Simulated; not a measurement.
**Varying the input for ScRu**

All trials start from this input:

```yaml
crystal:
  lattice:
    - [3.1985335, 0.0, 0.0]
    - [0.0, 3.1985335, 0.0]
    - [0.0, 0.0, 3.1985335]
  atoms:
    - { symbol: Sc, position: [0.5, 0.5, 0.5] }
    - { symbol: Ru, position: [0.0, 0.0, 0.0] }
basis:
  ecutwfc: 420
kpoints:
  mp_grid: { grid: [8, 8, 8] }
hamiltonian:
  xc: pbe
scf:
  occupations: { method: gaussian, width: 0.1 }
output:
  forces: true
  stress: true
  eigenvalues: true
```

Command:

```bash
dft run input.yaml --threads 1 --pin off --max-ram 1331MiB --backend cpu --events-out ev --progress --plain --runs-dir out
```

The run converges in 6 SCF iterations on 35 irreducible k-points: pressure 1.50 GPa, no gap.

Settings here are deliberately varied, not converged. Each trial's input is given as a difference from the reference's; energies are extrapolated to zero smearing where there is one, and pressure is positive in compression. Charged cells sit in a uniform background, and their pressures hang on that convention.

Problem. Trial 1:

```diff
 hamiltonian:
-  xc: pbe
+  xc: lda
 scf:
-  occupations: { method: gaussian, width: 0.1 }
+  occupations: { method: cold, width: 0.073 }
+  eigensolver: { real_solve: false }
+  max_iter: 51
+accuracy: medium
```

What happens?

Solution. The run converges in 6 SCF iterations on 35 irreducible k-points: pressure -9.26 GPa, no gap.

Problem. Trial 2:

```diff
 scf:
-  occupations: { method: gaussian, width: 0.1 }
+  occupations: { method: tetrahedron }
```

What happens?

Solution. The run converges in 7 SCF iterations on 35 irreducible k-points: energy 2.06 meV per atom above the reference, pressure 1.43 GPa, no gap. It warns that the printed bands weren't solved further after the SCF; that forces and stress under tetrahedra may miss the energy's slope.

Problem. Trial 3:

```diff
+total_charge: 1
 basis:
-  ecutwfc: 420
+  ecutwfc: "36 Ry"
 kpoints:
-  mp_grid: { grid: [8, 8, 8] }
+  mp_grid: { kspacing: 0.79 }
 hamiltonian:
-  xc: pbe
+  xc: blyp
 scf:
-  occupations: { method: gaussian, width: 0.1 }
+  occupations: { method: gaussian, width: 0.026 }
+  mixing: { preconditioner: resta }
+  max_iter: 300
```

What happens?

Solution. The run converges in 13 SCF iterations on 4 irreducible k-points: pressure 38.67 GPa (with the neutralising background of the charged cell), no gap.

Problem. Trial 4:

```diff
+total_charge: 0.25
 basis:
-  ecutwfc: 420
+  ecutwfc: 530
 kpoints:
-  mp_grid: { grid: [8, 8, 8] }
+  mp_grid: { kspacing: 0.67 }
 scf:
-  occupations: { method: gaussian, width: 0.1 }
+  occupations: { method: gaussian, width: 0.097 }
```

What happens?

Solution. The run converges in 6 SCF iterations on 4 irreducible k-points: pressure 10.08 GPa (with the neutralising background of the charged cell), no gap.

Problem. Trial 5:

```diff
 kpoints:
-  mp_grid: { grid: [8, 8, 8] }
+  mp_grid: { grid: [2, 2, 2], shift: [0.22, 0.61, 0.65] }
 hamiltonian:
-  xc: pbe
+  xc: lda
 scf:
-  occupations: { method: gaussian, width: 0.1 }
+  occupations: { method: cold, width: 0.28 }
+  mixing: { beta: 0.089, ndim: 6 }
+  self_checks: high
+  max_iter: 58
```

What does the program give?

Solution. The run converges in 10 SCF iterations on 8 irreducible k-points: pressure -8.98 GPa, no gap. It warns that the mesh lowers the symmetry.

Problem. Trial 6:

```diff
 basis:
-  ecutwfc: 420
+  ecutwfc: 270
 hamiltonian:
-  xc: pbe
+  xc: blyp
+  hubbard: { sites: [{ species: Sc, l: d, u: 3.8, j: 0.34 }] }
 output:
+  dos: { projected: true }
```

What does the program give?

Solution. The run converges in 9 SCF iterations on 35 irreducible k-points: pressure 11.20 GPa, no gap. It warns that the cutoff lies under the recommended one, 420 eV for these potentials; that the count of filled bands differs between k-points. Under a U the state reached may not be the lowest.

Problem. Trial 7:

```diff
+total_charge: 0.5
 kpoints:
-  mp_grid: { grid: [8, 8, 8] }
+  mp_grid: { grid: [4, 4, 4] }
 scf:
-  occupations: { method: gaussian, width: 0.1 }
+  occupations: { method: gaussian }
+  convergence: { dr2_threshold: "1e-3 eV" }
```

How does this run end?

Solution. The run converges in 6 SCF iterations on 10 irreducible k-points: pressure 14.83 GPa (with the neutralising background of the charged cell), no gap. It warns that the SCF threshold is loose for the forces; that the SCF threshold is loose for the stress.

Wall-clock times with 2 atoms in the input: BLYP single point, 2 s; PBE single point (4 runs), 1.5 to 2.6 s each; LDA single point (2 runs), 1.4 to 4 s each; BLYP+U single point, 6.7 s. They ran on one thread (processor not recorded). Each time covers all that its run computed. The program was a development build.
